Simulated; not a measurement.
# Relaxation of Nb2Bi2PbO9, part 2 of 2

Wanted: the geometry at rest of Nb2Bi2PbO9 (a database entry, slightly rescaled), relaxing cell and atoms at 20 GPa, and its electronic structure there.

DFT, PBE, no spin polarisation, plane waves, PAW. Relaxing cell and atoms at 20 GPa. Earlier steps stand in the parts before.

### 6 Real-space fields

Maps in the plane spanned by a and c at height 0.832 along b (axes of the input's cell), one cell: a runs left to right (12 points from zero), c bottom to top (12 points), 90° apart. These are the smooth PAW fields, not the true ones near the nuclei.

Valence density. Values in e/Å³, 12 rows by 12 columns:
```
0.09 0.10 0.20 0.53 1.26 1.81 1.25 0.52 0.19 0.10 0.09 0.10
0.28 0.20 0.19 0.35 0.71 0.95 0.70 0.34 0.19 0.20 0.28 0.34
1.08 0.53 0.35 0.75 1.98 2.74 1.96 0.74 0.35 0.54 1.09 1.52
3.72 1.26 0.71 1.98 4.50 5.19 4.47 1.94 0.71 1.29 3.77 5.51
5.68 1.81 0.95 2.74 5.19 4.80 5.17 2.69 0.94 1.85 5.74 7.74
3.67 1.25 0.70 1.96 4.47 5.17 4.44 1.92 0.70 1.27 3.71 5.44
1.06 0.52 0.34 0.74 1.94 2.69 1.92 0.72 0.34 0.53 1.07 1.48
0.28 0.19 0.19 0.35 0.71 0.94 0.70 0.34 0.19 0.20 0.28 0.33
0.09 0.10 0.20 0.54 1.29 1.85 1.27 0.53 0.20 0.10 0.09 0.09
0.05 0.09 0.28 1.09 3.77 5.74 3.71 1.07 0.28 0.09 0.05 0.04
0.04 0.10 0.34 1.52 5.51 7.74 5.44 1.48 0.33 0.09 0.04 0.03
0.05 0.09 0.28 1.08 3.72 5.68 3.67 1.06 0.28 0.09 0.05 0.04
```

ELF. Values, 12 rows by 12 columns:
```
0.09 0.06 0.21 0.58 0.75 0.78 0.75 0.58 0.20 0.06 0.09 0.13
0.49 0.21 0.08 0.12 0.19 0.23 0.19 0.12 0.08 0.21 0.50 0.59
0.80 0.58 0.12 0.29 0.64 0.71 0.64 0.28 0.13 0.59 0.80 0.81
0.78 0.75 0.19 0.64 0.76 0.64 0.76 0.64 0.20 0.76 0.78 0.63
0.66 0.78 0.23 0.71 0.64 0.24 0.64 0.71 0.24 0.79 0.65 0.22
0.78 0.75 0.19 0.64 0.76 0.64 0.76 0.64 0.20 0.76 0.78 0.63
0.80 0.58 0.12 0.28 0.64 0.71 0.64 0.28 0.13 0.59 0.80 0.81
0.48 0.20 0.08 0.13 0.20 0.24 0.20 0.13 0.08 0.20 0.49 0.58
0.08 0.06 0.21 0.59 0.76 0.79 0.76 0.59 0.20 0.06 0.08 0.12
0.03 0.09 0.50 0.80 0.78 0.65 0.78 0.80 0.49 0.08 0.03 0.02
0.02 0.13 0.59 0.81 0.63 0.22 0.63 0.81 0.58 0.12 0.02 0.01
0.03 0.09 0.49 0.80 0.78 0.66 0.78 0.80 0.48 0.08 0.03 0.02
```

Atoms within 0.2 Å of the plane, in fractions of a and c: O at (0.42, 0.08), Nb at (0.41, 0.59), O at (0.92, 0.58).

Along short contacts, where the density is least:

| contact | length (Å) | minimum at (fraction) | density (e/Å³) | ELF |
| --- | --- | --- | --- | --- |
| Nb8–O10 | 1.831 | deep in a PAW sphere | – | – |
| Bi1–O3 | 2.262 | 0.53 | 0.524 | 0.25 |
| O3–O10 | 2.618 | 0.50 | 0.138 | 0.05 |

```
fraction  Nb8–O10  Bi1–O3  O3–O10
     0.2     5.15    5.45     2.7
     0.3     3.88    2.95   0.756
     0.4     2.19   0.978   0.242
     0.5     1.34   0.539   0.138
     0.6     1.53   0.657   0.239
     0.7     2.84    1.44   0.753
     0.8     5.26    3.77    2.73
```

(Smooth valence density in e/Å³ at fractions of each contact.)

### 7 Results

The summary covers parts 1 to 2.

| quantity | value |
| --- | --- |
| moves | 10 |
| largest move | 0.10 Å (O) |
| space group (0.01 Å), before / after | Fmmm / I4/mmm |
| cell | a = 3.869 Å, b = 11.698 Å, c = 3.869 Å, α = 80.48°, β = 90.00°, γ = 99.52° |
| volume | 12.16 Å³/atom (-12.6 %) |
| pressure at the end | 20.00 GPa |
| gap (mesh) | 1.36 eV, indirect |
| least direct gap | 1.37 eV |

In words: The volume shrank by 12.6 %, and the largest move of an atom is 0.10 Å apart from the change of the cell. The shape changed more than that tells: the edges moved by -1, -11, -1 %. Within 0.01 Å the space group went from Fmmm to I4/mmm. It is gapped: 1.36 eV, with the least direct gap at 1.37 eV; within 0.7 eV of the edges the states project mainly on O p (87 %) below and Nb d (88 %) above. Gaps from semilocal functionals tend to lie below the measured ones. At the density minimum between O and O (2.62 Å) the ELF is 0.05 and the density 0.14 e/Å³, a closed-shell (ionic or weak) contact.

The run behind this (14 atoms in its input) took 6.5 min of wall time on 2 threads of Arm Neoverse V1, with a peak memory of 0.88 GiB. Command: `dft run input.yaml --threads 2 --pin off --max-ram 2560MiB --backend cpu --events-out ev --progress --plain --runs-dir out`. The host was shared, and the program was a development build.
